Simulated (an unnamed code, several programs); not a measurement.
SrBrF (P4/nmm) from a database of computed structures, relaxed with r2SCAN in the unnamed code (plane waves, PAW): the symmetry is P4/nmm (No. 129, tetragonal); a = 4.218 Å, c = 7.407 Å in the conventional setting, 21.96 Å³ an atom. Sr has 4 F at 2.51 Å and 5 Br at 3.23–3.45 Å; Br has 5 Sr at 3.23–3.45 Å and 4 F at 3.34 Å; F has 4 Sr at 2.51 Å and 4 Br at 3.34 Å. The cell was then scaled with its shape and fractional coordinates held, which makes it stiffer than a relaxed compression. The values are computed, spin-unpolarised, and not measurements.

```
V (Å³/atom)  E (meV/atom)
     20.642         14.57
     21.960          0.00
     22.618          3.04
     23.277         11.55
```

**Question.** Pass a cubic E = c₀ + c₁u + c₂u² + c₃u³, with u = V − 22.124 Å³, through these points.

**Answer.** c₀ = 0.19, c₁ = +2.356, c₂ = 7.218, c₃ = -0.6206 (meV and Å³).

**Question.** Where is the minimum, and what bulk modulus follows?

**Answer.** dE/du = 0 at u = -0.160, so V₀ = 21.96 Å³. B = V₀ d²E/dV² = 21.96 × (2c₂ + 6c₃u) = 21.96 × 15.031 = 330 meV/Å³, and 1 meV/Å³ is 0.16022 GPa: 53 GPa. A third-order Birch-Murnaghan fit to all five points gives 21.96 Å³ and 52 GPa.

**Question.** Predict the energy and the pressure at the withheld volume, 21.301 Å³.

**Answer.** With u = -0.823: E ≈ 3.49 meV and P = −dE/dV ≈ +1.73 GPa. The run gives 3.45 meV and, from its stress, +1.72 GPa.

Time and hardware: 5 of the runs behind this (r2SCAN single point; inputs of 6 atoms) took 9 to 10 s of wall time each (median 9.6 s), on 2 threads of Arm Neoverse V2. Launch command: `dft run input.yaml --threads 2 --pin off --max-ram 3686MiB --backend cpu --events-out ev --progress --plain --runs-dir out`. The hosts were shared, so the times are rough. The unnamed code was a development build.
